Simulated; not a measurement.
# BP (F-43m), comparing deformations

Level of theory: DFT PBE, scalar-relativistic, plane waves, PAW. Cutoff 420 eV, Γ-centred 10×10×10 k-points, Gaussian smearing of 0.05 eV. No spin polarisation. Energies are free energies at this smearing, counted from the undisturbed cell; pressure is positive in compression.

Zero of the scan (relaxed at this level):

```
CELL_PARAMETERS angstrom
0.00000 2.27415 2.27415
2.27415 0.00000 2.27415
2.27415 2.27415 0.00000
ATOMIC_POSITIONS crystal
B 0.00000 0.00000 0.00000
P 0.75000 0.75000 0.75000
```

The cell is strained by ε times a Voigt pattern (xx, yy, zz, yz, xz, xy; engineering shear) with fractional coordinates fixed. τ = (1/V0) dE/dε comes from the stress tensor. Of each scan, only the three points used here are listed.

```
           pattern        ε  τ (GPa)
(0, 1, 0, 0, 0, 0)  -0.0100    -3.45
(0, 1, 0, 0, 0, 0)   0.0000    -0.01
(0, 1, 0, 0, 0, 0)   0.0100     3.34
(0, 0, 0, 1, 0, 0)  -0.0187    -3.79
(0, 0, 0, 1, 0, 0)   0.0000     0.00
(0, 0, 0, 1, 0, 0)   0.0187     3.79
(1, 1, 0, 0, 0, 0)  -0.0150   -13.00
(1, 1, 0, 0, 0, 0)   0.0000    -0.03
(1, 1, 0, 0, 0, 0)   0.0150    11.79
(0, 0, 1, 0, 0, 0)  -0.0150    -5.19
(0, 0, 1, 0, 0, 0)   0.0000    -0.02
(0, 0, 1, 0, 0, 0)   0.0150     4.99
```

Problem. Which constants do the scans give, and which deformation costs least for the same size of strain tensor?

Solution. The slope dτ/dε at zero (parabola through three points) is pᵀCp: (0, 1, 0, 0, 0, 0) gives C11 = 339 GPa; (0, 0, 0, 1, 0, 0) gives C44 = 203 GPa; (1, 1, 0, 0, 0, 0) gives 2(C11 + C12) = 826 GPa; (0, 0, 1, 0, 0, 0) gives C11 = 339 GPa. The size of the strain tensor, ε:ε, is ε² times 1.0, 0.5, 2.0, 1.0. Per unit of it the stiffnesses are 339, 406, 413, 339 GPa, so (0, 0, 1, 0, 0, 0) is the softest of these, level with (0, 1, 0, 0, 0, 0) (alike by symmetry): at ε:ε = (1 %)² the quadratic term costs 1.25 meV/atom against 1.52 for the stiffest. These are clamped-ion values.

Problem. What else follows for this cubic crystal?

Solution. From the unrounded slopes C11 = 339.4 and C12 = 73.7 GPa, so B = (C11 + 2 C12)/3 = 162 GPa and the Poisson ratio for a pull along a cube edge is C12/(C11 + C12) = 0.18.

Problem. How anisotropic is this cubic crystal?

Solution. Zener's ratio 2 C44/(C11 − C12) = 1.53 with clamped ions; it is 1 for an isotropic solid.

Forces appear on the atoms along this scan, and letting them relax would lower the energy and soften the response. The gap closes along the scan, which can put kinks into the curve.

Timing: 42 of the runs behind this (PBE single point; inputs of 2 atoms) needed 0.89 to 4.7 s of wall time each (median 1.6 s), on 1 to 2 threads of Arm Neoverse V1 or Arm Neoverse V2. Launch command of the longest: `dft run input.yaml --threads 1 --pin off --max-ram 2560MiB --backend cpu --events-out ev --progress --plain --runs-dir out`. The hosts were shared with other jobs. The program was a development build.
